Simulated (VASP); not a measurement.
**H4C in VASP: one cell, several levels of theory**

H4C (database structure), under +5.6 % strain along z alone is computed at one geometry. Runs: PBE, r2SCAN. The results are then set beside those of the unnamed code for the same cell.

Program: VASP 6.6.1. PAW datasets, plane waves. No spin polarisation and no zero-point or thermal motion.

**1. The system as given**

The cell comes from an earlier relaxation with r2SCAN+rVV10 in another program, then strained, with the atoms relaxed again.

Space group I-42m (No. 121), tetragonal; a = 4.505 Å, c = 4.758 Å in the conventional setting, 9.66 Å³ an atom. Near H stand 1 C at 1.09 Å; near C stand 4 H at 1.09 Å.

Structure file:

Space group I-42m (No. 121). a = 4.505 Å, b = 4.505 Å, c = 4.758 Å, α = 90.00°, β = 90.00°, γ = 90.00°
```tsv
atom	site	symmetry	x	y	z
H	8i	..m	0.3604	0.3604	0.6321
C	2a	-42m	0.0000	0.0000	0.0000
```

**2. Single point with PBE**

INCAR

```
ENCUT = 520.000000
SIGMA = 0.020000
EDIFF = 1.00e-07
GGA = PE
PREC = Accurate
IBRION = -1
ISIF = 2
ISMEAR = -1
NBANDS = 12
NELM = 120
NSW = 0
LASPH = .TRUE.
LCHARG = .TRUE.
LELF = .TRUE.
LWAVE = .FALSE.
LREAL = .FALSE.
```

KPOINTS

```
KPOINTS created by Atomic Simulation Environment
0
Gamma
8 8 8
0 0 0
```

KPOINTS_OPT

```
special points
4
Reciprocal
0.0000000000 0.0000000000 0.0000000000 1
0.5000000000 -0.5000000000 0.5000000000 1
0.0000000000 0.0000000000 0.5000000000 1
0.2500000000 0.2500000000 0.2500000000 1
```

POSCAR

```
H  C
 1.0000000000000000
    -2.2526877391000002    2.2526877391000002    2.3788382525000000
     2.2526877391000002   -2.2526877391000002    2.3788382525000000
     2.2526877391000002    2.2526877391000002   -2.3788382525000000
 H   C
   4   1
Cartesian
  1.6237460463661471  1.6237460463661471 -1.7503504994044221
 -1.6237460463661471  1.6237460463661471  1.7503504994044219
  1.6237460463661471 -1.6237460463661471  1.7503504994044221
  0.6289416927338536  0.6289416927338536  0.6284877530955778
  0.0000000000000000  0.0000000000000000 -0.0000000000000000
```

Potentials: the recommended PBE PAW datasets, 8 valence electrons in the neutral cell.

Launch:

```console
$ mpirun -np 1 vasp_std
```

Printed to the terminal (iteration lines stand in OSZICAR):

```text
POSCAR found type information on POSCAR H C
 POSCAR found :  2 types and       5 ions
 LDA part: xc-table for (Slater+PW92), standard interpolation
 POSCAR, INCAR and KPOINTS ok, starting setup
 FFT: planning ... GRIDC
 FFT: planning ... GRID_SOFT
 FFT: planning ... GRID
 WAVECAR not read
 entering main loop
 Start KPOINTS_OPT (optional k-point list driver)
k-point batch [1-4\4]
```

OSZICAR:

```text
N       E                     dE             d eps       ncg     rms          rms(c)
DAV:   1     0.203231979355E+01    0.20323E+01   -0.33885E+03  1416   0.546E+02
DAV:   2    -0.256142812046E+02   -0.27647E+02   -0.26873E+02  1708   0.100E+02
DAV:   3    -0.272285061653E+02   -0.16142E+01   -0.16116E+01  1776   0.231E+01
DAV:   4    -0.272424702139E+02   -0.13964E-01   -0.13963E-01  1652   0.265E+00
DAV:   5    -0.272425826009E+02   -0.11239E-03   -0.11239E-03  1940   0.224E-01    0.878E+00
DAV:   6    -0.244340757615E+02    0.28085E+01   -0.74482E+00  1584   0.115E+01    0.430E+00
DAV:   7    -0.241023537659E+02    0.33172E+00   -0.85314E-01  1688   0.449E+00    0.228E+00
DAV:   8    -0.240411831814E+02    0.61171E-01   -0.10247E-01  1624   0.184E+00    0.241E-01
DAV:   9    -0.240423279694E+02   -0.11448E-02   -0.27205E-03  1676   0.296E-01    0.139E-01
DAV:  10    -0.240436503652E+02   -0.13224E-02   -0.10479E-03  1472   0.226E-01    0.297E-02
DAV:  11    -0.240436747486E+02   -0.24383E-04   -0.71299E-05  1724   0.506E-02    0.744E-03
DAV:  12    -0.240436800065E+02   -0.52579E-05   -0.72172E-06  1576   0.179E-02    0.387E-03
DAV:  13    -0.240436797312E+02    0.27533E-06   -0.77671E-07  1796   0.394E-03    0.556E-04
DAV:  14    -0.240436796668E+02    0.64458E-07   -0.29291E-08  1448   0.128E-03
   1 F= -.24043680E+02 E0= -.24043680E+02  d E =-.148705E-10
       N       E                     dE             ncg
DAV:   1     0.764134094910E+03   -0.11099E+04       96
DAV:   2     0.667729201893E+03   -0.96405E+02      116
DAV:   3     0.661390148889E+03   -0.63391E+01      120
DAV:   4     0.661337665185E+03   -0.52484E-01      116
DAV:   5     0.661337228032E+03   -0.43715E-03      116
DAV:   6     0.661337225168E+03   -0.28642E-05      112
DAV:   7     0.661337225137E+03   -0.31454E-07      128
```

The lines after F= are the extra pass for the points of KPOINTS_OPT, at fixed density; their E is not a total energy.

Parts of OUTCAR:

```text
k-points           NKPTS =     59   k-points in BZ     NKDIM =     59   number of bands    NBANDS=     12

   NELECT =       8.0000    total number of electrons

   dimension x,y,z NGX =    30 NGY =   30 NGZ =   30
   dimension x,y,z NGXF=    60 NGYF=   60 NGZF=   60

  energy-cutoff  :      520.00
  volume of cell :       48.29
      direct lattice vectors                 reciprocal lattice vectors
    -2.252687739  2.252687739  2.378838253     0.000000000  0.221957083  0.210186632
     2.252687739 -2.252687739  2.378838253     0.221957083  0.000000000  0.210186632
     2.252687739  2.252687739 -2.378838253     0.221957083  0.221957083  0.000000000

 k-points in reciprocal lattice and weights: KPOINTS created by Atomic Simulation Env
   0.00000000  0.00000000  0.00000000       0.002
   0.12500000  0.00000000 -0.00000000       0.016
   0.25000000  0.00000000 -0.00000000       0.016
   0.37500000  0.00000000  0.00000000       0.016
   0.50000000  0.00000000 -0.00000000       0.008
   0.12500000  0.12500000 -0.00000000       0.016
   0.25000000  0.12500000 -0.00000000       0.031
   0.37500000  0.12500000  0.00000000       0.031
[... 51 more k-points ...]

 E-fermi :  -5.7644

 k-point     1 :       0.0000    0.0000    0.0000
  band No.  band energies     occupation
      1     -14.8187      2.00000
      2      -6.2180      2.00000
      3      -6.2180      2.00000
      4      -6.1867      2.00000
      5       1.6766      0.00000
      6       6.2657      0.00000
      7       6.2657      0.00000
      8       6.6281      0.00000
      9      10.9343      0.00000
     10      11.6304      0.00000
     11      11.7061      0.00000
     12      12.0766      0.00000

 k-point     2 :       0.1250    0.0000   -0.0000
  band No.  band energies     occupation
      1     -14.7620      2.00000
      2      -6.4131      2.00000
      3      -6.2810      2.00000
      4      -6.2027      2.00000
      5       1.9862      0.00000
      6       6.1470      0.00000
      7       6.1563      0.00000
      8       6.8443      0.00000
      9       9.8264      0.00000
     10      10.7668      0.00000
     11      12.7355      0.00000
     12      13.0605      0.00000

 k-point     3 :       0.2500    0.0000   -0.0000
  band No.  band energies     occupation
      1     -14.6183      2.00000
      2      -6.8883      2.00000
      3      -6.4256      2.00000
      4      -6.2105      2.00000
      5       2.7089      0.00000
      6       5.6614      0.00000
      7       5.7984      0.00000
      8       7.8417      0.00000
      9       9.4762      0.00000
     10      10.3346      0.00000
     11      13.5530      0.00000
     12      14.3830      0.00000

 k-point     4 :       0.3750    0.0000    0.0000
  band No.  band energies     occupation
      1     -14.4635      2.00000
      2      -7.3375      2.00000
      3      -6.5624      2.00000
      4      -6.2181      2.00000
      5       3.3400      0.00000
      6       5.2568      0.00000
      7       5.5733      0.00000
      8       9.3108      0.00000
      9       9.8243      0.00000
     10      10.3935      0.00000
     11      12.0302      0.00000
     12      13.4102      0.00000

 k-point     5 :       0.5000    0.0000   -0.0000
  band No.  band energies     occupation
      1     -14.3956      2.00000
      2      -7.5188      2.00000
      3      -6.6169      2.00000
      4      -6.2212      2.00000
      5       3.5232      0.00000
      6       5.1087      0.00000
      7       5.6236      0.00000
      8      10.0135      0.00000
      9      10.5347      0.00000
     10      10.6527      0.00000
     11      11.0397      0.00000
     12      12.7706      0.00000

 k-point     6 :       0.1250    0.1250   -0.0000
  band No.  band energies     occupation
      1     -14.6637      2.00000
      2      -6.7265      2.00000
      3      -6.3674      2.00000
      4      -6.2462      2.00000
      5       2.5051      0.00000
      6       5.8394      0.00000
      7       5.8749      0.00000
      8       7.5790      0.00000
      9       9.1290      0.00000
     10      11.1017      0.00000
     11      12.9072      0.00000
     12      13.6010      0.00000

 k-point     7 :       0.2500    0.1250   -0.0000
  band No.  band energies     occupation
      1     -14.5131      2.00000
      2      -7.1335      2.00000
      3      -6.5475      2.00000
      4      -6.2729      2.00000
      5       3.2633      0.00000
      6       5.4174      0.00000
      7       5.5186      0.00000
      8       8.7574      0.00000
      9       9.2017      0.00000
     10      11.2660      0.00000
     11      12.0015      0.00000
     12      14.2941      0.00000

 k-point     8 :       0.3750    0.1250    0.0000
  band No.  band energies     occupation
      1     -14.3971      2.00000
      2      -7.4170      2.00000
      3      -6.6771      2.00000
      4      -6.2887      2.00000
      5       3.7271      0.00000
      6       5.1466      0.00000
      7       5.4839      0.00000
      8       9.3927      0.00000
      9      10.0184      0.00000
     10      11.1346      0.00000
     11      11.5459      0.00000
     12      12.9963      0.00000

 k-point     9 :       0.5000    0.1250   -0.0000
  band No.  band energies     occupation
      1     -14.3938      2.00000
      2      -7.4246      2.00000
      3      -6.6730      2.00000
      4      -6.2961      2.00000
      5       3.7339      0.00000
      6       5.1297      0.00000
      7       5.4813      0.00000
      8       9.3181      0.00000
      9       9.9393      0.00000
     10      11.2375      0.00000
     11      11.7339      0.00000
     12      12.9509      0.00000

 k-point    10 :      -0.3750    0.1250    0.0000
  band No.  band energies     occupation
      1     -14.5055      2.00000
      2      -7.1505      2.00000
      3      -6.5375      2.00000
      4      -6.2921      2.00000
      5       3.2960      0.00000
      6       5.3990      0.00000
      7       5.4476      0.00000
      8       8.6710      0.00000
      9       9.1008      0.00000
     10      11.3209      0.00000
     11      12.5267      0.00000
     12      14.1337      0.00000

 k-point    11 :      -0.2500    0.1250    0.0000
  band No.  band energies     occupation
      1     -14.6566      2.00000
      2      -6.7410      2.00000
      3      -6.3535      2.00000
      4      -6.2723      2.00000
      5       2.5423      0.00000
      6       5.6639      0.00000
      7       5.9319      0.00000
      8       7.4521      0.00000
      9       9.2894      0.00000
     10      10.9318      0.00000
     11      13.0374      0.00000
     12      14.4328      0.00000

 k-point    12 :      -0.1250    0.1250    0.0000
  band No.  band energies     occupation
      1     -14.7592      2.00000
      2      -6.4211      2.00000
      3      -6.2601      2.00000
      4      -6.2268      2.00000
      5       2.0014      0.00000
      6       5.9452      0.00000
      7       6.4332      0.00000
      8       6.6450      0.00000
      9      10.2604      0.00000
     10      10.4518      0.00000
     11      12.3583      0.00000
     12      13.1322      0.00000

 k-point    13 :       0.2500    0.2500   -0.0000
  band No.  band energies     occupation
      1     -14.3986      2.00000
      2      -7.2736      2.00000
      3      -6.7913      2.00000
      4      -6.3435      2.00000
      5       3.9842      0.00000
      6       5.2325      0.00000
      7       5.2349      0.00000
      8       9.2959      0.00000
      9       9.4408      0.00000
     10      11.0027      0.00000
     11      12.4077      0.00000
     12      13.3426      0.00000

 k-point    14 :       0.3750    0.2500   -0.0000
  band No.  band energies     occupation
      1     -14.3449      2.00000
      2      -7.2939      2.00000
      3      -6.9435      2.00000
      4      -6.3760      2.00000
      5       4.2616      0.00000
      6       5.0792      0.00000
      7       5.3196      0.00000
      8       9.1498      0.00000
      9       9.8897      0.00000
     10      10.4728      0.00000
     11      13.0320      0.00000
     12      13.3572      0.00000

 k-point    15 :       0.5000    0.2500   -0.0000
  band No.  band energies     occupation
      1     -14.3876      2.00000
      2      -7.2841      2.00000
      3      -6.7850      2.00000
      4      -6.3763      2.00000
      5       3.9645      0.00000
      6       5.0910      0.00000
      7       5.3225      0.00000
      8       9.2214      0.00000
      9       9.3248      0.00000
     10      11.2855      0.00000
     11      12.6748      0.00000
     12      13.3488      0.00000

[... the tables of k-points 16 to 59 left out ...]

  Total        0.4570825      0.4570825      0.4630102      0.0000000     -0.0000000      0.0000000
  in kB       15.1662538     15.1662538     15.3629356      0.0000000     -0.0000000      0.0000000
  external PRESSURE =      15.2318144 kB  Pullay stress =       0.0000000 kB

 POSITION                                       TOTAL-FORCE (eV/Angst)
 -----------------------------------------------------------------------------------
      1.62375      1.62375      3.00733        -0.121813     -0.121813      0.121769
     -1.62375      1.62375      1.75035         0.121813     -0.121813     -0.121769
      1.62375     -1.62375      1.75035        -0.121813      0.121813     -0.121769
      0.62894      0.62894      0.62849         0.121813      0.121813      0.121769
      0.00000      0.00000      0.00000         0.000000     -0.000000     -0.000000
 -----------------------------------------------------------------------------------
    total drift:                               -0.000000     -0.000000     -0.000001

  FREE ENERGIE OF THE ION-ELECTRON SYSTEM (eV)
  ---------------------------------------------------
  free  energy   TOTEN  =       -24.0436796668 eV

  energy  without entropy=      -24.0436796667  energy(sigma->0) =      -24.04367967
```

Hardware: 1 MPI rank of Intel Xeon Platinum 8488C, shared host.

The levels at the points of KPOINTS_OPT are read from vasprun.xml.

Near the gap, in eV above the top of the last filled band v; c is the band after it:

| point | v−1 | v | c | c+1 |
| --- | --- | --- | --- | --- |
| Γ | -0.03 | 0.00 | 7.86 | 12.45 |
| H | -0.89 | -0.89 | 10.65 | 10.93 |
| N | -0.47 | -0.09 | 9.65 | 10.91 |
| P | -0.73 | -0.68 | 10.95 | 11.18 |

Gap with PBE: 7.86 eV, direct (Γ). The pressure is 1.52 GPa, and the largest force is 0.211 eV/Å, on atom 1 (H).

The maps below are laid out on this run's own conventional cell (a, b, c = 4.505, 4.505, 4.758 Å).

Density in a lattice plane of the grid's cell (edges 4.51 and 4.76 Å, at 0.140 of the third edge), which holds H.

Ten even steps from '0' (0.00 e/Å³) to '9' (1.81 e/Å³):
```
5432100000000000024676
4321000000000000126996
3110000000000000126974
1100000000000000013432
0000000000000000001111
0000000000000000000000
0000000000000000000000
0000000000000000000000
0000000000000000000000
0000000000000000000000
0000000000000000000000
0000000000000000000000
0000000000000000000000
0000000000000000000000
0111100000000000000000
1234310000000000000001
3479621000000000000011
4699621000000000000123
5676420000000000001234
6553210000000000012355
```
Columns run along the first of these edges and rows up along the second, over one cell in 22 and 20 even steps from the bottom left corner. Atoms in the plane (fractional): H at (0.86, 0.87), H at (0.14, 0.13).

ELF in the same plane.

Ten even steps from '0' (0.00) to '9' (1.00):
```
7666543100000037899998
8644321000000048999999
8642210000000038999999
8531000000000016999999
6310000000000002699999
4100000012200000257886
1000000234310000002333
0000001344310000000000
0000001333211000000000
0000000111111121000000
0000000000112333100000
0000000000013443100000
1333200000013432000000
4688751000002210000001
6999997200000000000013
8999999610000000000135
8999999830000000012246
8999999840000000123446
7899998730000001345666
6788886410000014688887
```
Columns run along the first of these edges and rows up along the second, over one cell in 22 and 20 even steps from the bottom left corner. Atoms in the plane (fractional): H at (0.86, 0.87), H at (0.14, 0.13).

Both are smooth fields of the valence electrons: close to the nuclei they are not physical.

Maxima of ELF outside the ion cores: 1.00 at H.

(Continued in part 2 of 2.)

Wall time of the runs with 5 atoms in the input: PBE single point, 26 s; r2SCAN single point, 88 s. They ran on one MPI rank of Intel Xeon Platinum 8488C. This isn't a like-for-like benchmark. The machines were shared with other jobs, which can slow a run.
